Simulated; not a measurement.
A plane-wave DFT run (scalar-relativistic PAW potentials unless the input names others): input and command.

```yaml
crystal:
  lattice:
    - [-1.9358471376, 1.9358471376, 4.224751959]
    - [1.9358471376, -1.9358471376, 4.224751959]
    - [1.9358471376, 1.9358471376, -4.224751959]
  atoms:
    - { symbol: Sc, position: [0.0, 0.0, 0.0] }
    - { symbol: Al, position: [0.75, 0.25, 0.5] }
    - { symbol: Al, position: [0.25, 0.75, 0.5] }
    - { symbol: Al, position: [0.5, 0.5, 0.0] }
basis:
  ecutwfc: 420
kpoints:
  mp_grid: { grid: [16, 16, 16] }
hamiltonian:
  xc: lda
scf:
  occupations: { method: fermi_dirac, width: 0.15 }
  max_iter: 100
output:
  forces: true
  eigenvalues: true
  stress: true
total_charge: 0.5
```

```bash
dft run input.yaml --threads 1 --pin off --max-ram 3072MiB --backend cpu --events-out ev --progress --plain --runs-dir out
```

Abridged log:
```
band count auto-derived: 15 (N_el = 19.5; filled up to band 10; 14 by the electrons, moments and atoms)
Pseudopotentials: kind: paw
Pseudopotential: Sc, paw, valence charge 11, recommended cutoff 420 eV (normal)
Pseudopotential: Al, paw, valence charge 3, recommended cutoff 420 eV (normal)
Functional definition: SPW92
Crystal: 4 atoms, lattice volume = 63.329 Å³
Basis set: ecut = 420 eV, 1251 PW (Γ)
Bands: 15, of which v1, the nominal top of the filled ones, is band 10 counted from 1 (9 counted from 0)
Symmetry: 16 space group operations
Space group: I4/mmm (ITA 139), of the structure as read, at distance tolerance 4.0e-5 Å
k-points: 349 of 4096
Initial density: superposition of atomic densities (neutral atoms scaled as one to the charged cell's electrons: chi_scale 0, normalization atom), corrected by the library's trained network
Initial wavefunctions: pseudopotential atomic-orbital guess
Functional: x = slater, c = lda
SCF iter   1: F=—  HF=-3634.628615 eV  |F-HF|=—  |Δ(HF+E_count)|=         —  Δρ=5.89e-2  dr2=4.02e0  ethr=1.77e-3  ⟨swp⟩=5.3  Hψ=29766  notcnv=0
SCF iter   2: F=—  HF=-3634.077418 eV  |F-HF|=—  |Δ(HF+E_count)|=   5.51e-1  Δρ=2.64e-2  dr2=9.39e-1  ethr=1.77e-3  ⟨swp⟩=2.1  Hψ=12923  notcnv=0
SCF iter   3: F=—  HF=-3633.897383 eV  |F-HF|=—  |Δ(HF+E_count)|=   1.80e-1  Δρ=5.37e-3  dr2=4.35e-2  ethr=1.77e-3  ⟨swp⟩=2.9  Hψ=9723  notcnv=0
SCF iter   4: F=—  HF=-3633.887727 eV  |F-HF|=—  |Δ(HF+E_count)|=   9.66e-3  Δρ=7.17e-4  dr2=2.10e-4  ethr=2.23e-4  ⟨swp⟩=1.7  Hψ=8092  notcnv=0
SCF iter   5: F=—  HF=-3633.887733 eV  |F-HF|=—  |Δ(HF+E_count)|=   6.53e-6  Δρ=9.63e-5  dr2=1.06e-5  ethr=1.07e-6  ⟨swp⟩=2.7  Hψ=8920  notcnv=0
SCF iter   6: F=—  HF=-3633.887730 eV  |F-HF|=—  |Δ(HF+E_count)|=   2.75e-6  Δρ=1.53e-5  dr2=1.63e-7  ethr=5.44e-8  ⟨swp⟩=2.2  Hψ=6953  notcnv=0
SCF iter   7: F=-3633.887730 eV  HF=-3633.887730 eV  |F-HF|=3.22e-10  |Δ(HF+E_count)|=   4.74e-8  Δρ=1.86e-6  dr2=1.72e-9  ethr=5.13e-10  ⟨swp⟩=5.3  Hψ=23449  notcnv=0
SCF 1 converged in 7 iterations: F = -3633.887730 eV  dr2 = 1.72e-9
SCF converged after 7 iterations
Free energy (F): -3633.887730 eV
Harris-Foulkes:  -3633.887730 eV  (|F-HF|=3.22e-10)
Internal energy: -3633.719944 eV  (E = F + TS)
E sigma→0 (E₀):  -3633.803837 eV
Entropy (-TS):   -0.167786 eV (-41.947 meV/atom)
Fermi energy:    9.260055 eV
--- Forces (eV/Å), atoms counted from 1 ---
  atom   1  Sc     0.00000000     0.00000000     0.00000000
  atom   2  Al     0.00000000     0.00000000     0.00000000
  atom   3  Al     0.00000000     0.00000000     0.00000000
  atom   4  Al     0.00000000     0.00000000     0.00000000
--- Stress (GPa, compression-positive) ---
       17.167083       0.000000       0.000000
        0.000000      17.167083       0.000000
        0.000000       0.000000      14.044957
  P = ⅓ Tr σ = 16.1264 GPa (161.264 kbar)
```

**Question.** What should be changed?

**Answer.** The fault is a net charge on a solid that should be neutral, 0.5 electrons a cell too few, offset by a uniform background, so that energy and pressure hang on that convention (total_charge: not typed → 0.5, the first being the value of the sound run). Setting it back cures it. The run converged all the same, with a total energy on another zero, pressure 16.13 GPa (with the neutralising background of the charged cell), largest force 0.000 eV/Å, no gap on the mesh, so convergence alone doesn't show that an input is right. A reference run on usual settings, whose relaxation ended at this geometry, converged, and the end of its own relaxation has pressure 7.00 GPa, largest force 0.000 eV/Å, no gap on the mesh (its cell was held, or driven to that pressure on purpose).

It took 47 s on 1 thread of Intel(R) Xeon(R) Processor @ 2.50GHz (Skylake/Cascade Lake), with other jobs on the host, peak memory 0.57 GiB.